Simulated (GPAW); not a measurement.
Runs of GPAW 26.7.0 on HfTe2. Symmetry: P-3m1, No. 164, trigonal system. The conventional cell has a = 3.992 Å, b = 3.992 Å, c = 7.032 Å, α = 90.00°, β = 90.00°, γ = 120.00°. Hf (site symmetry -3m) is surrounded by 6 Te at 2.89 Å. Te (site symmetry 3m) has 3 Hf at 2.89 Å as nearest neighbours. The cell is a database's computed one.

```csv
task,level,potentials or basis,spin,U,cell,band path,band points,spin axis theta (degrees),spin axis phi (degrees),soc after scf,gap on the mesh (eV),pressure (GPa),relaxed volume (Å³/atom),largest force (eV/Å)
band structure,RPBE,"the program's PAW data sets (release 1.2.1) made for this functional, pw","SOC, no magnetisation",-,as given,"GMKGALHA,LM,KH",80,90,0,second variation,-,(a),-,0.33
band structure,vdW-DF,"GPAW PAW data sets (gpaw-data 1.2.1), pw","SOC, no magnetisation",-,as given,"GMKGALHA,LM,KH",100,90,45,second variation,-,-,-,0.57
relaxation of cell and atoms,AM05+D4,"PAW data sets generated in the run's folder for this functional, pw",off,-,relaxed,-,-,-,-,-,none,0.0,27.88,-
band structure,LDA,"the program's PAW data sets (release 1.2.1) made for this functional, pw","SOC, no magnetisation",-,as given,"GMKGALHA,LM,KH",60,54.7,45,second variation,-,-3.9,-,(b)
relaxation of cell and atoms,PBEint,"PAW data sets generated in the run's folder for this functional, pw",off,-,relaxed,-,-,-,-,-,none,0.1,29.45,-
band structure,LDA,"JTH PAW 2.0, LDA, pw",off,-,as given,"GMKGALHA,LM,KH",60,-,-,-,-,-3.8,-,0.20
band structure,r2SCAN+U,"GPAW PAW data sets (gpaw-data 1.2.1), pw",off,Hf d U = 4 eV,as given,"GMKGALHA,LM,KH",80,-,-,-,0.64,3.7,-,0.39
relaxation of cell and atoms,OLYP,"PAW data sets generated in the run's folder for this functional, pw",off,-,relaxed to 20 GPa,-,-,-,-,-,none,20.0,-,-
relaxation of cell and atoms,PBEsol+D3(BJ),"PAW data sets generated in the run's folder for this functional, pw",off,-,relaxed,-,-,-,-,-,none,0.0,26.52,0.01
```

Alike in all rows: k mesh 6 × 6 × 3; cutoff (eV) 600; smearing fermi-dirac 0.05 eV.

Estimate the missing entries.

(a) 2.3; (b) 0.23.

Caveats: the real-space grid changes only in steps as the cell moves (some runs); spin-orbit coupling was added after a scalar SCF, so levels and gaps hold it while energy, forces, pressure and moments don't (some runs); this program's spin-orbit splittings come out too wide for heavy elements (some runs); this functional lacks dispersion, which binds the layers, so the pressure and a relaxed spacing across them are unreliable (some runs); the PAW data sets were made with another functional, which shifts forces and pressure a little (some runs); spin-orbit coupling is left out, which moves the levels of the heavy elements (some runs); the volume moved by over 15 % at a fixed basis, so the end points are rough (some runs).

A k mesh can miss the band edges, and rows without SOC leave out spin-orbit coupling on Hf, Te.

A gap of «none» marks a metal or a gap under the smearing width.

Runs at the PBE level aren't shown here.

Timing: 9 timed runs behind this (inputs of 3 atoms) needed 47 s to 10 min of wall time each (median 1.9 min), on one thread of various Arm Neoverse and Intel Xeon processors. Among them: RPBE band structure, 57 s; LDA band structure (2 runs), 47 to 75 s each; OLYP cell relaxation, 1.9 min; r2SCAN+U band structure, 2.8 min; PBEsol+D3(BJ) cell relaxation, 6.2 min; PBEint cell relaxation, 10 min. Each time covers all that its run computed. The hosts were shared with other jobs.
